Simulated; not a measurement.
A plane-wave DFT run (scalar-relativistic PAW potentials unless the input names others): input and command.

```yaml
crystal:
  lattice:
    - [-4.1120350457, -4.1120350457, -4.1120350457]
    - [-4.1120350457, 4.1120350457, 4.1120350457]
    - [4.1120350457, 4.1120350457, -4.1120350457]
  atoms:
    - { symbol: Zr, position: [0.75, 0.0, 0.25] }
    - { symbol: Ti, position: [0.25, 0.0, 0.75] }
    - { symbol: Ti, position: [0.75, 0.5, 0.75] }
    - { symbol: Ti, position: [0.75, 0.25, 0.0] }
    - { symbol: Ti, position: [0.5, 0.25, 0.25] }
    - { symbol: Ti, position: [0.25, 0.25, 0.5] }
    - { symbol: Ti, position: [0.0, 0.25, 0.75] }
    - { symbol: Ti, position: [0.0, 0.0, 0.0] }
    - { symbol: Ti, position: [0.75, 0.75, 0.5] }
    - { symbol: Ti, position: [0.5, 0.75, 0.75] }
    - { symbol: Ti, position: [0.5, 0.5, 0.0] }
    - { symbol: Ti, position: [0.25, 0.5, 0.25] }
    - { symbol: Ti, position: [0.0, 0.5, 0.5] }
    - { symbol: Ti, position: [0.25, 0.75, 0.0] }
    - { symbol: Ti, position: [0.0, 0.75, 0.25] }
basis:
  ecutwfc: 420
  xc_grid: 2
kpoints:
  mp_grid: { grid: [3, 3, 3], shift: [0.5, 0.5, 0.5] }
hamiltonian:
  xc: pbe
  dispersion: d4
scf:
  occupations: { method: gaussian, width: 0.1 }
output:
  forces: true
  eigenvalues: true
relax:
  adjacent_minimum: "off"
  f_tol: 0.02
  max_steps: 60
```

```bash
dft run input.yaml --threads 4 --pin off --max-ram 8192MiB --backend cpu --events-out ev --progress --plain --runs-dir out
```

Abridged log:
```
Basis set: ecut = 420 eV, 5425 PW (Γ), exchange–correlation on 96×96×96 points (8 copies of the dense FFT grid, shifted against one another)
Bands: 108, of which v1, the nominal top of the filled ones, is band 90 counted from 1 (89 counted from 0)
Symmetry: 4 space group operations
k-points: 8 of 27 (time reversal used)
SCF iter   1: F=—  HF=-39179.095560 eV  |F-HF|=—  |Δ(HF+E_count)|=         —  Δρ=3.97e-3  dr2=7.38e-2  ethr=1.77e-3  ⟨swp⟩=7.9  Hψ=3752  notcnv=0
SCF iter   2: F=—  HF=-39179.092992 eV  |F-HF|=—  |Δ(HF+E_count)|=   2.57e-3  Δρ=2.20e-3  dr2=2.59e-2  ethr=4.10e-5  ⟨swp⟩=2.0  Hψ=1089  notcnv=0
SCF iter   3: F=—  HF=-39179.090651 eV  |F-HF|=—  |Δ(HF+E_count)|=   2.34e-3  Δρ=6.10e-4  dr2=3.06e-3  ethr=1.44e-5  ⟨swp⟩=2.0  Hψ=1044  notcnv=0
SCF iter   4: F=—  HF=-39179.089989 eV  |F-HF|=—  |Δ(HF+E_count)|=   6.62e-4  Δρ=2.68e-4  dr2=5.94e-4  ethr=1.70e-6  ⟨swp⟩=2.0  Hψ=1047  notcnv=0
SCF iter   5: F=—  HF=-39179.089896 eV  |F-HF|=—  |Δ(HF+E_count)|=   9.25e-5  Δρ=1.21e-4  dr2=7.83e-5  ethr=3.30e-7  ⟨swp⟩=2.0  Hψ=1057  notcnv=0
SCF iter   6: F=-39179.089891 eV  HF=-39179.089892 eV  |F-HF|=9.40e-7  |Δ(HF+E_count)|=   4.48e-6  Δρ=3.62e-5  dr2=4.78e-6  ethr=5.56e-9  ⟨swp⟩=10.1  Hψ=3596  notcnv=0
SCF 1 converged in 6 iterations: F = -39179.089891 eV  dr2 = 4.78e-6
relax step   1: F+E_penalty+E_count = -39179.08989083 eV  Δ(F+E_penalty+E_count) = +0.000e0 eV  max|allowed force component| = 3.660e-1 eV/Å  Δτ_max = 0.0000 Å  (6 SCF iters, dr2 threshold 1.00e-5 eV, accepted)
Initial density: handed on by an earlier stage of this run
Initial wavefunctions: those handed on with the density
SCF iter   1: F=—  HF=-39179.817374 eV  |F-HF|=—  |Δ(HF+E_count)|=         —  Δρ=2.34e-2  dr2=6.87e0  ethr=3.10e-3  ⟨swp⟩=4.4  Hψ=2053  notcnv=0  defer=11
SCF iter   2: F=—  HF=-39179.331903 eV  |F-HF|=—  |Δ(HF+E_count)|=   4.85e-1  Δρ=8.81e-3  dr2=1.13e0  ethr=3.10e-3  ⟨swp⟩=2.0  Hψ=1059  notcnv=0  defer=25
   ...
SCF iter   7: F=-39179.287493 eV  HF=-39179.287494 eV  |F-HF|=4.72e-8  |Δ(HF+E_count)|=   2.40e-7  Δρ=6.89e-6  dr2=2.44e-7  ethr=4.34e-10  ⟨swp⟩=12.0  Hψ=3391  notcnv=0
SCF 4 converged in 7 iterations: F = -39179.287493 eV  dr2 = 2.44e-7
relax step   4: F+E_penalty+E_count = -39179.28749346 eV  Δ(F+E_penalty+E_count) = -9.953e-3 eV  max|allowed force component| = 2.572e-2 eV/Å  Δτ_max = 0.0400 Å  (7 SCF iters, dr2 threshold 7.81e-7 eV, accepted)
SCF iter   1: F=—  HF=-39179.290910 eV  |F-HF|=—  |Δ(HF+E_count)|=         —  Δρ=1.33e-3  dr2=1.47e-2  ethr=1.68e-4  ⟨swp⟩=2.0  Hψ=1396  notcnv=0  defer=26
SCF iter   2: F=—  HF=-39179.289764 eV  |F-HF|=—  |Δ(HF+E_count)|=   1.15e-3  Δρ=5.97e-4  dr2=3.26e-3  ethr=8.16e-6  ⟨swp⟩=1.0  Hψ=1000  notcnv=0  defer=25
SCF iter   3: F=—  HF=-39179.289333 eV  |F-HF|=—  |Δ(HF+E_count)|=   4.30e-4  Δρ=1.56e-4  dr2=2.00e-4  ethr=1.81e-6  ⟨swp⟩=2.0  Hψ=1036  notcnv=0  defer=25
SCF iter   4: F=—  HF=-39179.289301 eV  |F-HF|=—  |Δ(HF+E_count)|=   3.23e-5  Δρ=3.71e-5  dr2=1.12e-5  ethr=1.11e-7  ⟨swp⟩=2.0  Hψ=1084  notcnv=0  defer=25
SCF iter   5: F=—  HF=-39179.289096 eV  |F-HF|=—  |Δ(HF+E_count)|=   2.05e-4  Δρ=1.66e-5  dr2=1.92e-6  ethr=6.22e-9  ⟨swp⟩=2.0  Hψ=1054  notcnv=0  defer=25
SCF iter   6: F=—  HF=-39179.289096 eV  |F-HF|=—  |Δ(HF+E_count)|=   2.88e-7  Δρ=7.40e-6  dr2=3.40e-7  ethr=1.07e-9  ⟨swp⟩=2.0  Hψ=1044  notcnv=0  defer=25
SCF iter   7: F=-39179.289096 eV  HF=-39179.289096 eV  |F-HF|=1.75e-8  |Δ(HF+E_count)|=   2.61e-8  Δρ=3.07e-6  dr2=4.64e-8  ethr=5.56e-11  ⟨swp⟩=11.1  Hψ=3143  notcnv=0
SCF 5 converged in 7 iterations: F = -39179.289096 eV  dr2 = 4.64e-8
relax step   5: F+E_penalty+E_count = -39179.28909553 eV  Δ(F+E_penalty+E_count) = -1.602e-3 eV  max|allowed force component| = 1.703e-2 eV/Å  Δτ_max = 0.0131 Å  (7 SCF iters, accepted)
SCF converged after 7 iterations
Free energy (F): -39179.289096 eV
Harris-Foulkes:  -39179.289096 eV  (|F-HF|=1.75e-8)
Internal energy: -39179.169807 eV  (E = F + TS)
E sigma→0 (E₀):  -39179.229451 eV
Entropy (-TS):   -0.119289 eV (-7.953 meV/atom)
Fermi energy:    12.647849 eV
  E_disp       = -2.897535  (pairwise vdW)
--- Forces (eV/Å), atoms counted from 1 ---
  atom   1  Zr     0.01702239     0.01702239     0.00000000
  atom   2  Ti     0.00255875     0.00255875     0.00000000
  atom   3  Ti    -0.00628953    -0.00336769     0.00000000
  atom   4  Ti    -0.00463675    -0.00282733     0.00988516
  atom   5  Ti     0.00307642    -0.00411216    -0.00203478
  atom   6  Ti    -0.00463675    -0.00282733    -0.00988516
  atom   7  Ti     0.00307642    -0.00411216     0.00203478
  atom   8  Ti     0.00903965     0.00903965     0.00000000
  atom   9  Ti    -0.00411216     0.00307642     0.00203478
  atom  10  Ti    -0.00282733    -0.00463675     0.00988516
  atom  11  Ti     0.00101794    -0.00302145     0.00000000
  atom  12  Ti    -0.00336769    -0.00628953     0.00000000
  atom  13  Ti    -0.00302145     0.00101794     0.00000000
  atom  14  Ti    -0.00411216     0.00307642    -0.00203478
  atom  15  Ti    -0.00282733    -0.00463675    -0.00988516
--- Relaxed structure (5 steps of the walk, 5 accepted, 0 SCFs on fresh bases) ---
  F+E_penalty+E_count = -39179.28909553 eV   max|allowed force component| = 1.703e-2 eV/Å
  atoms:
    - { symbol: Zr, position: [0.74061407, 0.0, 0.25938592] }
    - { symbol: Ti, position: [0.24335571, 0.0, 0.75664428] }
    - { symbol: Ti, position: [0.75560057, 0.50974361, 0.75414304] }
    - { symbol: Ti, position: [0.75494589, 0.25807845, 0.00566749] }
    - { symbol: Ti, position: [0.49126304, 0.25996044, 0.23594880] }
    - { symbol: Ti, position: [0.25241096, 0.25807845, 0.50313255] }
    - { symbol: Ti, position: [0.02401164, 0.25996044, 0.76869740] }
    - { symbol: Ti, position: [-0.00303170, 0.0, 0.00303170] }
    - { symbol: Ti, position: [0.76405119, 0.74003955, 0.50873695] }
    - { symbol: Ti, position: [0.49686744, 0.74192154, 0.74758903] }
    - { symbol: Ti, position: [0.50347955, 0.49854000, -0.00493955] }
    - { symbol: Ti, position: [0.24585695, 0.49025638, 0.24439942] }
    - { symbol: Ti, position: [0.00493955, 0.50145999, 0.49652044] }
    - { symbol: Ti, position: [0.23130259, 0.74003955, -0.02401164] }
    - { symbol: Ti, position: [-0.00566749, 0.74192154, 0.24505410] }
```

Apart from outputs and empty bands, the input differs from a reference run on usual settings in hamiltonian.dispersion: not typed → "d4"; kpoints.mp_grid.grid: [4, 4, 4] → [3, 3, 3]. The reference, at the same start, ended its own course with largest force 0.007 eV/Å, no gap on the mesh. This run converged in 34 SCF iterations over all its steps (reference: 46) with an energy at zero smearing 193 meV/atom below the reference's (the Hamiltonian itself differs), largest force 0.024 eV/Å, no gap on the mesh. Its k mesh is looser than usual. The Hamiltonian differs as well, so the change in the result can't be put down to that alone.

The run took 26 s on 4 threads of Intel(R) Xeon(R) Platinum 8488C (Sapphire Rapids), on a shared host, peak memory 1 GiB.